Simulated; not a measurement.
# HfPRu (P-62m): reference runs

Aim: a first look at HfPRu with PBEsol, on the cell as given and on a disturbed one.

Everything below comes from runs of the program. Logs are shortened: lines on timing, memory, paths and dates and some standing lists are left out, and cuts for length are marked.

## 1. The structure

The structure is hexagonal, space group P-62m (No. 189). The conventional cell has a = 6.398 Å, b = 6.398 Å, c = 3.767 Å, α = 90.00°, β = 90.00°, γ = 120.00°. Around Hf (site symmetry m2m) lie 5 P at 2.66 to 2.69 Å and 6 Ru at 2.86 to 2.99 Å. Ru (site symmetry m2m) has 4 P at 2.46 Å and 2 Ru at 2.73 Å as nearest neighbours. P (site symmetry -62m) is surrounded by 6 Ru at 2.46 Å and 3 Hf at 2.66 Å. Around P (site symmetry -6) lie 3 Ru at 2.46 Å and 6 Hf at 2.69 Å.

The cell comes from a database or a generator and needn't be the stable form of this composition.

## 2. Single point, PBEsol

The input, input.yaml:

```yaml
crystal:
  lattice:
    - [6.3982067545, 0.0, 0.0]
    - [-3.1991033773, 5.5410095881, 0.0]
    - [0.0, 0.0, 3.76748512]
  atoms:
    - { symbol: Hf, position: [0.58351356, 0.0, 0.5] }
    - { symbol: Hf, position: [0.41648644, 0.41648644, 0.5] }
    - { symbol: Hf, position: [0.0, 0.58351356, 0.5] }
    - { symbol: Ru, position: [0.0, 0.2464013, 0.0] }
    - { symbol: Ru, position: [0.7535987, 0.7535987, 0.0] }
    - { symbol: Ru, position: [0.2464013, 0.0, 0.0] }
    - { symbol: P, position: [0.0, 0.0, 0.5] }
    - { symbol: P, position: [0.3333333333, 0.6666666667, 0.0] }
    - { symbol: P, position: [0.6666666667, 0.3333333333, 0.0] }
hamiltonian:
  xc: pbesol
  pseudopotentials: { kind: paw }
kpoints:
  mp_grid: { grid: [5, 5, 7] }
scf:
  occupations: { method: fermi_dirac, width: 0.05 }
output:
  forces: true
  stress: true
  eigenvalues: true
```

Potentials or basis: built-in PAW.

Run with:

```sh
$ dft run input.yaml --threads 4 --pin off --max-ram 11264MiB --backend cpu --events-out ev --progress --plain --runs-dir out
```

The program printed:

```text
Warning: RAYON_NUM_THREADS=4 ignored (pool sized by the plan → 4); use --threads N
Engine: dft, aarch64-unknown-linux-gnu
Pseudopotentials: kind: paw
Pseudopotential: Hf, paw, valence charge 26, recommended cutoff 420 eV (normal), Hf.paw
Pseudopotential: Ru, paw, valence charge 16, recommended cutoff 420 eV (normal), Ru.paw
Pseudopotential: P, paw, valence charge 5, recommended cutoff 420 eV (normal), P.paw
Functional definition: PBEsol
  exchange = pbesol_x
  correlation = pbesol_c
Crystal: 9 atoms, lattice volume = 133.567 Å³
Basis set: ecut = 420 eV, 2641 PW (Γ), exchange–correlation on 90×90×54 points (8 copies of the dense FFT grid, shifted against one another)
Bands: 85, of which v1, the nominal top of the filled ones, is band 71 counted from 1 (70 counted from 0)
Symmetry: 12 space group operations
Space group: P-62m (ITA 189), of the structure as read, at distance tolerance 5.1e-5 Å
k-points: 20 of 175 (time reversal used)
Non-local potential: Hf, projectors of the file, l = 0: 3, l = 1: 2, l = 2: 2, l = 3: 3
Non-local potential: Ru, projectors of the file, l = 0: 3, l = 1: 2, l = 2: 2, l = 3: 1
Non-local potential: P, projectors of the file, l = 0: 2, l = 1: 2, l = 2: 2
PAW form: soft (Blöchl's): semilocal exchange-correlation on the pseudo side does not see the compensation charge
PAW frozen core: Hf, regenerated for the run's functional, and the local potential with it (the file was generated under x = pbe(κ = 0.804, μ = 0.2195149727645171), c = pbe(β = 0.06672455060314922))
PAW frozen core: Ru, regenerated for the run's functional, and the local potential with it (the file was generated under x = pbe(κ = 0.804, μ = 0.2195149727645171), c = pbe(β = 0.06672455060314922))
PAW frozen core: P, regenerated for the run's functional, and the local potential with it (the file was generated under x = pbe(κ = 0.804, μ = 0.2195149727645171), c = pbe(β = 0.06672455060314922))
PAW one-centre angular grid: Hf, 590 points (default); XC on 64 Gauss nodes
PAW one-centre angular grid: Ru, 590 points (default); XC on 64 Gauss nodes
PAW one-centre angular grid: P, 110 points (default); XC on 64 Gauss nodes
Initial density: superposition of atomic densities (neutral atoms: chi_scale 0, normalization atom), corrected by the library's trained network
Initial wavefunctions: pseudopotential atomic-orbital guess
Functional: x = pbesol(κ = 0.804, μ = 0.12345679012345678), c = pbesol(β = 0.046)
SCF iter   1: F=—  HF=-66473.984231 eV  |F-HF|=—  |Δ(HF+E_count)|=         —  Δρ=6.48e-3  dr2=6.12e-2  ethr=1.77e-3  ⟨swp⟩=6.0  Hψ=5762  notcnv=0  defer=8
preconditioner: auto → Kerker (q_TF=auto, 2.753 Å⁻¹)  [metal: Δε(μ)=0.050 eV  Ē_g=14.283 eV  σ=0.050 eV  W_gap=0.24  n_scr=44 (ndim 8)  ℏωp=33.9 eV  f_vac=0.000  D(μ)=6.64/eV (n_scr^D=68)]
SCF iter   2: F=—  HF=-66473.977958 eV  |F-HF|=—  |Δ(HF+E_count)|=   6.27e-3  Δρ=3.34e-3  dr2=1.84e-2  ethr=4.34e-5  ⟨swp⟩=1.7  Hψ=1981  notcnv=0  defer=50
SCF iter   3: F=—  HF=-66473.975969 eV  |F-HF|=—  |Δ(HF+E_count)|=   1.99e-3  Δρ=6.35e-4  dr2=3.97e-4  ethr=1.31e-5  ⟨swp⟩=2.1  Hψ=2047  notcnv=0  defer=50
SCF iter   4: F=—  HF=-66473.975721 eV  |F-HF|=—  |Δ(HF+E_count)|=   2.48e-4  Δρ=3.37e-4  dr2=2.03e-4  ethr=2.82e-7  ⟨swp⟩=2.4  Hψ=3160  notcnv=0  defer=50
SCF iter   5: F=—  HF=-66473.975652 eV  |F-HF|=—  |Δ(HF+E_count)|=   6.94e-5  Δρ=1.46e-4  dr2=5.44e-5  ethr=1.44e-7  ⟨swp⟩=2.0  Hψ=2484  notcnv=0  defer=50
SCF iter   6: F=—  HF=-66473.975664 eV  |F-HF|=—  |Δ(HF+E_count)|=   1.25e-5  Δρ=3.92e-5  dr2=5.24e-6  ethr=3.86e-8  ⟨swp⟩=2.0  Hψ=2658  notcnv=0  defer=50
SCF iter   7: F=—  HF=-66473.975663 eV  |F-HF|=—  |Δ(HF+E_count)|=   1.09e-6  Δρ=8.87e-6  dr2=1.20e-7  ethr=3.72e-9  ⟨swp⟩=2.0  Hψ=2046  notcnv=0  defer=50
SCF iter   8: F=-66473.975663 eV  HF=-66473.975663 eV  |F-HF|=3.64e-9  |Δ(HF+E_count)|=   7.72e-8  Δρ=1.54e-6  dr2=5.56e-9  ethr=7.09e-11  ⟨swp⟩=9.2  Hψ=7207  notcnv=0
SCF 1 converged in 8 iterations: F = -66473.975663 eV  dr2 = 5.56e-9
SCF converged after 8 iterations
Free energy (F): -66473.975663 eV
Harris-Foulkes:  -66473.975663 eV  (|F-HF|=3.64e-9)
Internal energy: -66473.923620 eV  (E = F + TS)
E sigma→0 (E₀):  -66473.949642 eV
Entropy (-TS):   -0.052043 eV (-5.783 meV/atom)
Fermi energy:    21.156173 eV
--- Per-component energies (eV) ---
  E_band       = 114.780101
  E_kinetic    = 3050.010124
  E_local      = -20052.274225  (includes V_loc(G=0)·N_el)
  E_nonlocal   = -2580.047937
  E_hartree    = 8919.028274
  E_xc         = -1656.139253
  E_vxc        = -1711.756926  (∫ρ·V_xc dr)
  E_paw        = -32282.486246  (= ΣΔE_a)
  E_vpaw       = 3570.792679  (= ΣTr[D̂ρ^β])
  E_aug_tail   = -0.000557  (compensation charges beyond the density's cutoff)
  E_ewald      = -21876.665250
  E_core_change = 4.651451  (= ΣΔE_core)
  E_smearing   = -0.052043  (= −TS)
  E_closure    = -0.000000  (closes the sum)
  Σ components = -66473.975663   (vs F -66473.975663, Δ=0.00e0)
--- Forces (eV/Å), atoms counted from 1 ---
  atom   1  Hf     0.02833994     0.00000000     0.00000000
  atom   2  Hf    -0.01416997    -0.02454311     0.00000000
  atom   3  Hf    -0.01416997     0.02454311     0.00000000
  atom   4  Ru     0.06243597    -0.10814228     0.00000000
  atom   5  Ru     0.06243597     0.10814228     0.00000000
  atom   6  Ru    -0.12487194    -0.00000000     0.00000000
  atom   7  P      0.00000000     0.00000000     0.00000000
  atom   8  P     -0.00000000     0.00000000     0.00000000
  atom   9  P     -0.00000000    -0.00000000     0.00000000
  max |Σ_I F_I| component: 1.02e-16 eV/Å
--- Stress (GPa, compression-positive) ---
       -3.144749       0.000000       0.000000
        0.000000      -3.144749       0.000000
        0.000000       0.000000      -2.989743
  P = ⅓ Tr σ = -3.0931 GPa (-30.931 kbar)
--- Band table (eV; the first three rows and the last of 20) ---
  k-point 0: bands = ["-51.4670", "-51.4291", "-51.4291", "-40.9351", "-40.9190", "-40.9190", "-21.8881", "-21.6593", "-21.6593", "-21.4918", "-21.4918", "-21.4443", "-21.3964", "-21.3489", "-21.3489", "-9.8846", "-9.7191", "-9.7191", "-9.6836", "-9.6415", "-9.6415", "-9.5628", "-9.5082", "-9.5082", "7.7890", "8.9684", "9.0716", "9.0716", "9.0717", "9.0918", "9.0918", "9.0954", "9.0954", "9.0957", "9.1085", "9.1085", "9.1104", "9.1105", "9.1105", "9.1105", "9.1120", "9.1120", "9.1157", "9.1157", "9.1174", "9.1210", "9.2909", "10.0526", "14.4653", "14.4653", "14.9875", "15.3003", "15.3003", "16.0278", "16.3769", "16.7319", "16.7319", "17.4985", "17.4985", "18.1016", "18.2265", "18.2265", "18.6763", "18.8225", "18.8225", "18.9573", "18.9573", "20.6681", "21.0998", "21.0998", "21.1685", "21.5338", "21.9901", "22.1205", "22.1205", "22.7736", "22.7736", "23.6821", "24.2483", "24.2483", "24.5621", "24.7768", "24.7959", "24.8822", "24.8823"]
  k-point 1: bands = ["-51.4669", "-51.4290", "-51.4290", "-40.9348", "-40.9186", "-40.9186", "-21.8875", "-21.6596", "-21.6596", "-21.4914", "-21.4914", "-21.4439", "-21.3994", "-21.3524", "-21.3524", "-9.8816", "-9.7159", "-9.7159", "-9.7054", "-9.6567", "-9.6567", "-9.5628", "-9.5071", "-9.5071", "7.9957", "8.9740", "9.0564", "9.0745", "9.0745", "9.0903", "9.0903", "9.0920", "9.0967", "9.0967", "9.1077", "9.1078", "9.1078", "9.1087", "9.1087", "9.1127", "9.1127", "9.1152", "9.1166", "9.1166", "9.1172", "9.1262", "9.3704", "9.9565", "14.6830", "14.6830", "14.9171", "15.4283", "15.4283", "16.0389", "16.1171", "16.5872", "16.5872", "17.4717", "17.4717", "17.8160", "17.8160", "17.8586", "18.5407", "18.7892", "18.7892", "19.5660", "19.5660", "20.7842", "21.0356", "21.1967", "21.1967", "21.6312", "21.9511", "21.9511", "22.3742", "22.8629", "22.8629", "23.1180", "23.7826", "23.7826", "24.2238", "24.9722", "25.1942", "25.1942", "26.1259"]
  k-point 2: bands = ["-51.4666", "-51.4288", "-51.4288", "-40.9341", "-40.9178", "-40.9178", "-21.8863", "-21.6603", "-21.6603", "-21.4904", "-21.4904", "-21.4430", "-21.4061", "-21.3602", "-21.3602", "-9.8748", "-9.7541", "-9.7088", "-9.7088", "-9.6905", "-9.6905", "-9.5627", "-9.5047", "-9.5047", "8.5121", "8.9919", "9.0356", "9.0812", "9.0812", "9.0871", "9.0871", "9.0886", "9.0985", "9.0995", "9.0995", "9.1040", "9.1040", "9.1081", "9.1081", "9.1137", "9.1137", "9.1169", "9.1183", "9.1183", "9.1184", "9.1617", "9.5366", "9.7491", "14.6955", "15.0921", "15.1998", "15.1998", "15.6222", "15.6222", "16.2165", "16.2165", "16.3101", "17.5892", "17.5892", "17.6921", "17.7146", "17.7146", "18.6213", "18.8764", "18.8764", "19.8166", "19.8166", "20.2812", "20.9007", "21.0761", "21.0761", "21.6778", "22.0958", "22.0958", "22.3642", "22.8564", "22.8564", "23.2448", "23.3040", "23.3040", "25.2627", "25.6804", "25.9594", "25.9594", "26.2215"]
  k-point 19: bands = ["-51.4663", "-51.4287", "-51.4286", "-40.9270", "-40.9236", "-40.9171", "-21.8839", "-21.6599", "-21.6577", "-21.4947", "-21.4927", "-21.4397", "-21.4150", "-21.3652", "-21.3643", "-9.7842", "-9.7587", "-9.7454", "-9.7258", "-9.7234", "-9.6440", "-9.5847", "-9.5786", "-9.5306", "8.9693", "8.9796", "8.9876", "9.0787", "9.0807", "9.0874", "9.0876", "9.0894", "9.0918", "9.0954", "9.0963", "9.0994", "9.1061", "9.1095", "9.1101", "9.1108", "9.1132", "9.1157", "9.1174", "9.1319", "9.1323", "9.4232", "9.6208", "9.6614", "13.8867", "14.3401", "14.6382", "15.7462", "15.7914", "16.0690", "16.2096", "16.4161", "16.4691", "17.8319", "18.1659", "18.1713", "18.2927", "18.3136", "18.5790", "18.6383", "19.0052", "19.1039", "19.4333", "19.6139", "19.6589", "20.3100", "20.3245", "21.7081", "22.4078", "23.1984", "23.3438", "23.4805", "23.6975", "23.7902", "24.4904", "24.5004", "24.7809", "25.4333", "25.4352", "25.7048", "26.1113"]
```

Run time: 5.7 s. Hardware: 4 threads of Arm Neoverse V2, shared host; peak memory 0.61 GiB.

Results:

| Item | Value |
| --- | --- |
| Free energy | -66473.9757 eV |
| Pressure | -3.1 GPa |
| Largest force | 0.125 eV/Å |
| Band gap on the k mesh | none (metal or under the smearing width) |

Forces on the atoms (eV/Å):
```
Hf   0.028  0.000  0.000
Hf  -0.014 -0.025  0.000
Hf  -0.014  0.025  0.000
Ru   0.062 -0.108  0.000
Ru   0.062  0.108  0.000
Ru  -0.125  0.000  0.000
P    0.000  0.000  0.000
P    0.000  0.000  0.000
P    0.000  0.000  0.000
```

Levels at points of the mesh, in eV from the Fermi level:
```tsv
k point	band 67	band 68	band 69	band 70	band 71	band 72	band 73	band 74	band 75	band 76
(0.00, 0.00, 0.00)	-2.20	-0.49	-0.06	-0.06	0.01	0.38	0.83	0.96	0.96	1.62
```

Caveat: the PAW data sets come from PBE, with cores solved anew for the run's functional, which leaves a small shift of forces and pressure. The run has no spin-orbit coupling, so splittings on Hf are missing.

(Part 1 of 2 ends here.)
